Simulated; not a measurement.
# One structure, 3 elements: LiF, LiCl, LiBr

Plane-wave DFT with scalar-relativistic PAW potentials, cutoff 420 eV, Γ-centred meshes chosen by cell and gap, Gaussian smearing with energies taken to zero width. Every cell was relaxed (cell and atoms) in a run of its own, within the symmetry of its start. Functional: PBEsol.

All members share space group Fm-3m and the same sites; only the element on one set of sites changes (F, Cl, Br). Members needn't be the stable form of their composition. Energies over the elements, where given, are against the elements' standard states in the same functional (H₂, N₂, O₂ and halogens uncorrected, Hg as a solid). The first member:

Space group Fm-3m (No. 225). a = 4.008 Å, b = 4.008 Å, c = 4.008 Å, α = 90.00°, β = 90.00°, γ = 90.00°
```json
{"atom": "Li", "site": "4a", "symmetry": "m-3m", "x": "0.0000", "y": "0.0000", "z": "0.0000"}
{"atom": "F", "site": "4b", "symmetry": "m-3m", "x": "0.5000", "y": "0.0000", "z": "0.0000"}
```

| compound | V (Å³/atom) | a (Å) | gap on mesh (eV) | energy over elements (eV/atom) |
| --- | --- | --- | --- | --- |
| LiF | 8.05 | 4.008 | 9.05 | -2.958 |
| LiBr | 19.81 | 5.412 | 4.98 | -1.559 |

Problem. Predict the member with Cl.

Solution. V (Å³/atom) 16.22, a (Å) 5.063, gap on mesh (eV) 6.35, energy over elements (eV/atom) -1.886. Interpolating linearly in period between F and Br would give 13.93 Å³/atom (14.1 % too small) and a gap of 7.02 eV, with -2.258 eV/atom over the elements. Over the whole series the volume grows at each step down the group; the gap narrows; binding against the elements weakens. The p levels of the anion rise down the group and lift the valence band, the usual cause of such narrowing. Less electronegative, larger anions gain less from charge transfer and lattice energy, in line with the weaker binding.

Run times: 7 timed runs behind this took 0.94 to 8 s of wall time each (median 2.1 s), on 1 to 4 threads of various Arm Neoverse and Intel Xeon processors (where recorded). Some hosts were shared with other jobs. The program was a development build.
